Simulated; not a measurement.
## SrAl₄ (I4/mmm): electronic heat capacity and spin susceptibility from the density of states

All numbers below come from DFT PBE, scalar-relativistic, plane waves, PAW.

Cutoff 420 eV; k points 12×12×12 on the computed 5-atom cell (Γ-centred); Gaussian smearing, width 0.10 eV; no spin polarisation.

Relaxed cell: I4/mmm, a = 4.459 Å, b = 4.459 Å, c = 11.258 Å, α = 90.00°, β = 90.00°, γ = 90.00°, 5 atoms in the primitive cell.

The density of states at the Fermi level is 1.421 states/eV in the cell of 5 atoms (1 formula unit; both spins, tetrahedra on a 18×18×18 mesh).

Q: What Sommerfeld coefficient and Pauli susceptibility does this give?

A: Per formula unit N(E_F) = 1.421 states/eV. γ = (π²/3) k_B² N(E_F) N_A = 2.357 mJ/(mol K²) per state/eV, so γ = 3.3 mJ/(mol K²), a mole of formula units. χ_P = μ_B² N(E_F) N_A = 3.23×10⁻⁵ emu/mol per state/eV gives 4.6×10⁻⁵ emu/mol. This is the bare band result: a measured γ of the same phase is as a rule larger by a factor 1 + λ from phonons and spin fluctuations, the spin part of χ is larger by the Stoner factor, and a measured χ also holds orbital and core terms. N(E_F) at one energy is sensitive to the mesh where the density of states has sharp peaks.

Cost: 1 run of about 1.3 core-minutes, on Intel Xeon 6975P-C (Granite Rapids) (shared hosts).